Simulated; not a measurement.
# NaSnN: the cell at several levels of theory

An exercise on one series of results from a longer session: the logs are not shown, and one member is left open.

Code: an electronic-structure code. PAW datasets, plane waves, zero pressure. (Simulation; spin polarisation is off.)

### Starting point

The symmetry is P6_3mc (No. 186, hexagonal); a = 3.331 Å, c = 10.892 Å in the conventional setting, 17.44 Å³ an atom. Near Na stand 3 N at 2.51 Å; near Sn stand 3 N at 2.20 Å; near N stand 3 Sn at 2.20 Å and 3 Na at 2.51 Å.

Structure file:

```xyz
6
Lattice="3.3306 0.0000 0.0000 -1.6653 2.8844 0.0000 0.0000 0.0000 10.8919" Properties=species:S:1:pos:R:3 pbc="T T T"
Na    0.0000    1.9229    2.6859
Na    1.6653    0.9615    8.1319
Sn    0.0000    0.0000    0.0004
Sn    0.0000    0.0000    5.4464
N     1.6653    0.9615    1.0674
N     0.0000    1.9229    6.5134
```

The first run:

Contents of input.yaml:

```yaml
crystal:
  lattice:
    - [3.3306, 0.0, 0.0]
    - [-1.6653, 2.8843842098, 0.0]
    - [0.0, 0.0, 10.8919]
  atoms:
    - { symbol: Na, position: [0.3333333333, 0.6666666667, 0.2466] }
    - { symbol: Na, position: [0.6666666667, 0.3333333333, 0.7466] }
    - { symbol: Sn, position: [0.0, 0.0, 4.0e-05] }
    - { symbol: Sn, position: [0.0, 0.0, 0.50004] }
    - { symbol: "N", position: [0.6666666667, 0.3333333333, 0.098] }
    - { symbol: "N", position: [0.3333333333, 0.6666666667, 0.598] }
kpoints:
  mp_grid: { grid: [12, 12, 2] }
hamiltonian:
  xc: pbe
scf:
  occupations: { method: fermi_dirac, width: 0.02 }
relax:
  f_tol: 0.005
  cell: {}
```

Command:

```
> dft run input.yaml --threads 2 --pin off --max-ram 29491MiB --backend cpu --events-out ev --progress --plain --runs-dir out
```

Among the steps run: Relaxation with PBE; Relaxing with r2SCAN; Relaxing with PBEsol; Relaxing with LDA.

One table of the session follows, with a row left open; its other results are not shown here.

It belongs to the step «The cells side by side». 

| level | a (Å) | c (Å) | volume (Å³/atom) |
| --- | --- | --- | --- |
| PBE | 3.366 | 11.016 | 18.018 |
| r2SCAN | 3.331 | 10.881 | 17.431 |
| PBEsol | ? | ? | ? |
| LDA | 3.287 | 10.675 | 16.647 |

Estimate the missing values for PBEsol.

**Answer.** a (Å): 3.321; c (Å): 10.884; volume (Å³/atom): 17.321. In the column «a (Å)» it lies between LDA (3.287) and r2SCAN (3.331).

The first relaxation changed the volume by +3.3 % from the start. LDA gives the smallest cell and PBE the largest; they differ by 8.2 % in volume, a mean of 2.7 % in length.

Wall-clock times with 6 atoms in the input: LDA relaxation, 40 s; PBE relaxation, 50 s; PBEsol relaxation, 53 s; r2SCAN relaxation, 78 s. They ran on 2 threads (processor not recorded). Each time covers all that its run computed. The program was a development build.
